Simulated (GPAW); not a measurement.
Set up this calculation in GPAW 26.7.0, as an ASE script.

```
Task                : density of states
Functional          : LDA
Potentials or basis : PAW data sets generated in the run's folder for this functional
Cutoff              : 510 eV
Basis               : pw
k mesh              : 5 × 5 × 5
Occupations         : fermi-dirac, width 0.01 eV
Spin                : no spin polarisation
Maxiter             : 150
k mesh for the DOS  : 7 × 7 × 7
Dos width           : 0.1 eV
```

The structure of YSe lies in YSe.xyz:

```xyz
2
Lattice="0.0000000000 2.8515000000 2.8515000000 2.8515000000 0.0000000000 2.8515000000 2.8515000000 2.8515000000 0.0000000000" Properties=species:S:1:pos:R:3 pbc="T T T"
Y      2.8515000000      2.8515000000      2.8515000000
Se     0.0000000000      0.0000000000      0.0000000000
```

The input as run:

run.py

```python
import numpy as np
from ase.dft.bandgap import bandgap
from ase.io import read, write
from ase.units import GPa
from gpaw import GPAW, PW, setup_paths

setup_paths.insert(0, '.')

atoms = read('YSe.xyz')

calc = GPAW(mode=PW(510),
            xc='LDA',
            kpts={'size': (5, 5, 5), 'gamma': True},
            occupations={'name': 'fermi-dirac', 'width': 0.01},
            nbands=19,
            convergence={'density': 1e-05, 'energy': 1e-05},
            maxiter=150,
            txt='gpaw.txt')
atoms.calc = calc
energy = atoms.get_potential_energy()
forces = atoms.get_forces()
stress = atoms.get_stress()
calc.write('gs.gpw')
write('result.traj', atoms)
print(f'Energy: {energy:.6f} eV')
print('Forces (eV/A):')
print(forces.round(4))
print('Stress (GPa):', (stress / GPa).round(3))
print('Fermi level:', round(calc.get_fermi_level(), 4), 'eV')
print(f'Gap: {bandgap(calc)[0]:.4f} eV, direct: {bandgap(calc, direct=True)[0]:.4f} eV')

dense = calc.fixed_density(kpts={'size': (7, 7, 7), 'gamma': True}, update_fermi_level=True,
                           nbands=30, convergence={'bands': 'CBM+6.0', 'eigenstates': 1e-6}, txt='dos.txt')
ef = dense.get_fermi_level()
dos = dense.dos(shift_fermi_level=False)
energies = np.linspace(ef - 14, ef + 6, 401)
spins = [None]
columns = [energies] + [dos.raw_dos(energies, spin=s, width=0.1) for s in spins]
for symbol, l in [('Se', 0), ('Se', 1), ('Se', 2), ('Y', 0), ('Y', 1), ('Y', 2)]:
    for s in spins:
        columns.append(sum(dos.raw_pdos(energies, a=a.index, l=l, spin=s, width=0.1)
                           for a in atoms if a.symbol == symbol))
np.savetxt('dos.dat', np.array(columns).T, fmt='%.4f')
print('Fermi level on the dense mesh:', round(ef, 4), 'eV')
```

Potentials or basis: PAW data sets generated in the run's folder for this functional, pw.

Launch:

```bash
$ gpaw-setup -f LDA Se Y
$ OMP_NUM_THREADS=1 python run.py
```

It gave:

| Quantity | Value |
| --- | --- |
| Pressure | -3.1 GPa |
| Band gap on the k mesh | none (metal or under the smearing width) |
| Density of states at the Fermi level | 1.32 states/eV per cell |

Caveat: the k mesh is coarse (spacing up to 0.38 Å⁻¹), so the values aren't converged; the cutoff is short for stress and forces, so pressures can be off by a GPa or more.

It took 19 s on 1 thread of Arm Neoverse V1 (shared host), peak memory 0.18 GiB.
